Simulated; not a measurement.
## GeSe under changes of volume

One of the cells (22.567 Å³/atom); the others are scaled copies at fixed shape and fractional positions:

```
Se Ge
1.0
    10.79000    0.00000    0.00000
     0.00000    3.82000    0.00000
     0.00000    0.00000    4.38000
Se Ge
4 4
Direct
  0.14800 0.25000 0.50300
  0.64800 0.25000 0.99700
  0.35200 0.75000 0.00300
  0.85200 0.75000 0.49700
  0.87900 0.25000 0.10600
  0.37900 0.25000 0.39400
  0.62100 0.75000 0.60600
  0.12100 0.75000 0.89400
```

- Program: an electronic-structure code
- Functional: rPW86-PBE
- Potentials or basis: built-in PAW
- Cutoff: 420 eV (not typed: the program's choice for these potentials)
- k mesh: 3 × 7 × 6
- Occupations: fermi-dirac, width 0.05 eV
- Spin: no spin polarisation

```tsv
volume (Å³/atom)	energy over the lowest point (meV/atom)	pressure (GPa)	gap on the mesh (eV)	largest force (eV/Å)
21.213	?	?	?	?
21.664	95.48	10.7	0.61	0.581
22.115	67.73	9.0	0.65	0.456
22.567	44.71	7.4	0.69	0.358
23.018	26.01	5.9	0.73	0.273
23.469	11.22	4.6	0.77	0.208
23.921	0.00	3.4	0.80	0.172
```

Question: What does the run at 21.213 Å³/atom give?

Answer: Energy over the lowest point 128.46 meV/atom; pressure 12.7 GPa; gap on the mesh 0.56 eV; largest force 0.737 eV/Å.

Worked out: A Birch-Murnaghan fit of order 3 (a polynomial in V^(-2/3)) to the other rows has no minimum within the range. It gives 128.42 meV/atom at 21.213 Å³/atom, against the run's 128.46, and -dE/dV = 12.7 GPa, against 12.7. A straight line through the other rows of the gap, of slope 1.95 eV per unit of ln V, extrapolates to 0.57 eV, against the run's 0.56.

Energies are extrapolated to zero smearing.

Caveats: odd divisions of the mesh miss points on the zone boundary, where band edges often lie, so the gap on the mesh can be too wide; the PAW data sets come from PBE, with cores solved anew for the run's functional, which leaves a small shift of forces and pressure.

A mesh can miss the band edges. Spin-orbit coupling on Ge, Se is left out.

Timing: 7 timed runs behind this (rPW86-PBE single point; inputs of 8 atoms) took 13 to 22 s of wall time each (median 19 s), on 2 threads of Arm Neoverse V1. Launch command: `dft run input.yaml --threads 2 --pin off --max-ram 5120MiB --backend cpu --events-out ev --progress --plain --runs-dir out`. The hosts were shared with other jobs. The program was a development build.
